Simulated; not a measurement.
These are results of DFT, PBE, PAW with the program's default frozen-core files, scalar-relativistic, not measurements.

Fixed geometries (conventional cell, sites, source; prototypes and MP cells may be hypothetical) and settings:

EuAl2Ge2: P-3m1, a = 4.21 Å, b = 4.21 Å, c = 7.32 Å, α = 90.00°, β = 90.00°, γ = 120.00°; Eu 1a (0.000 0.000 0.000), Al 2d (0.333 0.667 0.638), Ge 2d (0.333 0.667 0.268); COD 1519096, measured; 8×8×4 k mesh, smearing 0.03 eV, cell moment 6.9 μB from parallel starts
EuAl2Si2: P-3m1, a = 4.18 Å, b = 4.18 Å, c = 7.26 Å, α = 90.00°, β = 90.00°, γ = 120.00°; Eu 1a (0.000 0.000 0.000), Al 2d (0.333 0.667 0.630), Si 2d (0.333 0.667 0.262); COD 1519097, measured; 8×8×4 k mesh, smearing 0.05 eV, cell moment 6.9 μB from parallel starts
EuZn: Pm-3m, a = 3.81 Å, b = 3.81 Å, c = 3.81 Å, α = 90.00°, β = 90.00°, γ = 90.00°; Eu 1a (0.000 0.000 0.000), Zn 1b (0.500 0.500 0.500); COD 1524569, reported; 10×10×10 k mesh, smearing 0.05 eV, cell moment 7.0 μB from parallel starts
EuMg2Sb2: P-3m1, a = 4.70 Å, b = 4.70 Å, c = 7.72 Å, α = 90.00°, β = 90.00°, γ = 120.00°; Eu 1a (0.000 0.000 0.000), Mg 2d (0.333 0.667 0.631), Sb 2d (0.667 0.333 0.747); COD 7222675, reported; 7×7×4 k mesh, smearing 0.05 eV, cell moment 7.0 μB from parallel starts

Semilocal functionals without a Hubbard term describe localised f shells poorly; where the shell is localised, the real material differs.

Semilocal functionals give too small gaps and can close them; gaps under 0.4 eV may also close off the mesh.

Spin–orbit coupling is left out, though it moves levels of the heavy atoms by tenths of an eV or more.

The table gives the Bader charge on Eu.

| compound | charge | gap |
| --- | --- | --- |
| EuAl2Ge2 (P-3m1) | +1.25 e | none |
| EuAl2Si2 (P-3m1) | +1.26 e | none |
| EuZn (Pm-3m) | +1.01 e | none |
| EuMg2Sb2 (P-3m1) | +1.30 e | none |

Timing: 4 timed runs behind this (inputs of 2 to 5 atoms) needed 30 to 44 s of wall time each, on 1 to 2 threads (processor not recorded). The program was a development build.
